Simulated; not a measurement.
# Ba₃CaTa₂O₉ — 137Ba nuclear quadrupole resonance

Cell: a computed structure from the Materials Project (it need not be an observed phase), atoms as given.

Space group P-3m1 (No. 164); a = 5.9733, c = 7.3680 Å, γ = 120.00°.

| site | Wyckoff | site symmetry | x | y | z |
| --- | --- | --- | --- | --- | --- |
| Ba1 | 2d | 3m. | 0.6667 | 0.3333 | 0.3323 |
| Ba3 | 1a | -3m. | 0.0000 | 0.0000 | 0.0000 |
| Ca | 1b | -3m. | 0.0000 | 0.0000 | 0.5000 |
| Ta | 2d | 3m. | 0.6667 | 0.3333 | 0.8317 |
| O7 | 6i | .m. | 0.1772 | 0.8228 | 0.3132 |
| O9 | 3e | .2/m. | 0.5000 | 0.5000 | 0.0000 |

One atom of each set is listed.

All values are calculated (DFT, PBE, plane waves and PAW, scalar-relativistic, 420 eV cutoff, Γ-centred 5×5×4 k-points, Fermi–Dirac smearing 0.02 eV), not measured.

137Ba: I = 3/2, Q = 236.0 mb (year-2017 value). Static lattice, zero field.

Sites with a gradient: Ba1 (2 atoms; 12 O at 2.99–3.07 Å); Ba3 (1 atom; 12 O at 2.95–2.99 Å).

(1) The simulated spectrum has lines at 0.681, 1.53 MHz. Sort them into the sets that belong together, and say which site each set most likely comes from.

Answers

(1) For I = 3/2 there is one line, ν = (|C_Q|/2)(1 + η²/3)^½. Ba1: 1.53 MHz (|C_Q| = 3.06 MHz, η = 0.00). Ba3: 0.681 MHz (|C_Q| = 1.36 MHz, η = 0.00).

The sites follow from the calculation. An axis of threefold or higher order runs through Ba3 and Ba1, so V_zz lies along it and η is zero. Like point charges on the first shell alone (each adding as 1/d³) would put Ba3 above Ba1: the covalent part of each bond and the atoms beyond the first shell count as well.

Without spin–orbit coupling (the program notes it for Ba) the gradients can shift by some per cent, and by up to a factor of two, as the program warns.

Time and hardware: the run behind this (15 atoms in its input) took 35 s (wall time) on one thread of Arm Neoverse V1. The command was `dft run input.yaml --threads 1 --pin off --max-ram 2560MiB --backend cpu --events-out ev --progress --plain --runs-dir out`. The host was shared, and the program was a development build.
